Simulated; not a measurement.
## FeSi2 (Linzhiite) under changes of volume

One of the cells (12.560 Å³/atom); the others are scaled copies at fixed shape and fractional positions:

```xyz
3
Lattice="2.7018 0.0000 0.0000 0.0000 2.7018 0.0000 0.0000 0.0000 5.1620" Properties=species:S:1:pos:R:3 pbc="T T T"
Fe    0.0000    0.0000    0.0000
Si    1.3509    1.3509    3.7682
Si    1.3509    1.3509    1.3937
```

| Property | Result |
| --- | --- |
| Program | unnamed code |
| Functional | PBE |
| Potentials or basis | all-electron LAPW, scalar-relativistic |
| Cutoff | 283 eV (chosen from the basis error) |
| Basis error allowed | 0.001 eV/atom |
| k mesh | 10 × 10 × 5 |
| Occupations | fermi-dirac, width 0.05 eV |
| Spin | collinear spin, ferromagnetic start |
| Starting moments | [3.0, 0.0, 0.0] μB |

| volume (Å³/atom) | energy over the lowest point (meV/atom) | pressure (GPa) | largest force (eV/Å) |
| --- | --- | --- | --- |
| 11.821 | 27.58 | 12.8 | 0.686 |
| 12.068 | 11.60 | 8.0 | 0.570 |
| 12.314 | 2.64 | 3.7 | 0.460 |
| 12.560 | 0.00 | -0.2 | 0.358 |
| 12.806 | ? | ? | ? |
| 13.053 | 10.97 | -6.7 | 0.172 |

Task: What does the run at 12.806 Å³/atom give?

Result: Energy over the lowest point 3.01 meV/atom; pressure -3.6 GPa; largest force 0.262 eV/Å.

Worked out: A Birch-Murnaghan fit of order 3 (a polynomial in V^(-2/3)) to the other rows has its minimum at 12.55 Å³/atom with B0 = V·E''(V) = 187 GPa and B' = 4.5 at fixed shape and positions, which overstates the stiffness. It gives 2.94 meV/atom at 12.806 Å³/atom, against the run's 3.01, and -dE/dV = -3.6 GPa, against -3.6.

Energies are extrapolated to zero smearing.

Caveats: the starting moments weren't kept.

Time and hardware: 6 timed runs behind this (PBE single point; inputs of 3 atoms) needed 13 to 26 s of wall time each (median 17 s), on 4 threads of AMD EPYC 7R13 (Zen 3). Launch command: `dft run input.yaml --threads 4 --pin off --max-ram 12288MiB --backend cpu --events-out ev --progress --plain --runs-dir out`. The hosts were shared with other jobs. The program was a development build.
